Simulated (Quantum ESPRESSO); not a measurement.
The system is BP.

```
P B
1.0
     3.18832    0.00000    0.00000
    -1.59416    2.76116    0.00000
     0.00000    0.00000    5.29007
P B
2 2
Direct
  0.33333 0.66667 0.37459
  0.66667 0.33333 0.87459
  0.33333 0.66667 0.00041
  0.66667 0.33333 0.50041
```

Measurements of this composition are mostly on another form, of space group No. 216.

Program: Quantum ESPRESSO 7.5. Alike in all runs: task band structure; no spin polarisation; cell as given; smearing fermi-dirac 0.05 eV.

Problem. Order these runs on this cell by their pressure, lowest first.
A. level PBEsol; potentials or basis GBRV 1.5 PBEsol; k mesh 10 × 10 × 5; cutoff (eV) 612; SCF threshold 8e-10 Ry
B. level LDA; potentials or basis GBRV 1.5 LDA; k mesh 10 × 10 × 5; cutoff (eV) 612; form of the LDA correlation PZ81; SCF threshold 8e-10 Ry
C. level r2SCAN; potentials or basis SG15 PBE 1.2; k mesh 8 × 8 × 4; cutoff (eV) 952; SCF threshold 1e-08 Ry; symmetry off

Solution. B (-4.4 GPa), A (-1.4 GPa), C (0.1 GPa).

Caveats: the potentials were made for another functional, which shifts forces and pressure (some runs).

Wall time of the runs with 4 atoms in the input: LDA band structure, 37 s; PBEsol band structure, 40 s; r2SCAN band structure, 4.2 min. They ran on 2 MPI ranks of Intel Xeon Platinum 8375C (Ice Lake). Each time covers all that its run computed. The hosts were shared, so the times are rough.
